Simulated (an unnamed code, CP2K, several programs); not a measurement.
Bi2Te2S (R-3m): methods side by side

Bi2Te2S (started from an entry of an open crystallographic database), relaxed with r2SCAN+rVV10 in the unnamed code, was computed with several methods. The symmetry is R-3m (No. 166, trigonal); a = 4.256 Å, c = 30.430 Å in the conventional setting, 31.82 Å³ an atom. Bi has 3 S at 3.01 Å and 3 Te at 3.03 Å; Te has 3 Bi at 3.03 Å; S has 6 Bi at 3.01 Å. Spin-unpolarised throughout; all numbers are computed.

```
CELL_PARAMETERS angstrom
2.12791 1.22855 10.14333
-2.12791 1.22855 10.14333
0.00000 -2.45709 10.14333
ATOMIC_POSITIONS crystal
Bi 0.60981 0.60981 0.60981
Bi 0.39019 0.39019 0.39019
Te 0.21816 0.21816 0.21816
Te 0.78184 0.78184 0.78184
S 0.00000 0.00000 0.00000
```

Gaps and times are for a single point on this cell; volume and bulk modulus come from each method's own relaxation or energy curve at fixed shape, which is too stiff where a cell has free coordinates or axes. Times are rough, from shared hosts (Arm Neoverse V2), and each method has its own mesh and cell size. A double dagger marks a value from a curve with shape and coordinates held. Gaps from k meshes are read at a limited set of points (mesh, symmetry points, PBE's band edges), so each method's own least gap may be somewhat smaller. Minimal bases can be far off for gaps. Curves at held shape can't give the bulk modulus of a layered or molecular crystal, so none is listed. d marks a direct gap, i an indirect one (no mark: not told apart), a dash a value that wasn't computed or didn't pass its checks.

```
                          method              kind  gap (eV)  own volume (Å³/atom)  bulk modulus (GPa)  atoms computed  processor time
light PBE (260 eV, its own mesh)  light plane-wave    0.36 d                     –                   –               5           3.4 s
                             PBE         semilocal    0.35 d                     –                   –               5            26 s
                  PBE/SZV (CP2K)       small basis    0.09 d                34.57‡                   –               5               –
                          r2SCAN         semilocal    0.60 d                     –                   –               5            58 s
                 PBE/DZVP (CP2K)       small basis    0.37 d                33.16‡                   –               5               –
```

Against r2SCAN (0.60 eV) the nearest gap at the points sampled is that of PBE/DZVP (CP2K) (-0.24 eV) and the farthest that of PBE/SZV (CP2K) (-0.51 eV). r2SCAN is only a yardstick of convenience: semilocal gaps usually lie below measured ones, which GLLB-SC and hybrids aim to mend.

Runs without a result: GLLB-SC (GPAW) (single point).

Spin-orbit coupling is left out; in compounds of Pb, Bi, Tl or Hg it can lower a gap by up to about 1 eV, split its edges or invert the bands.
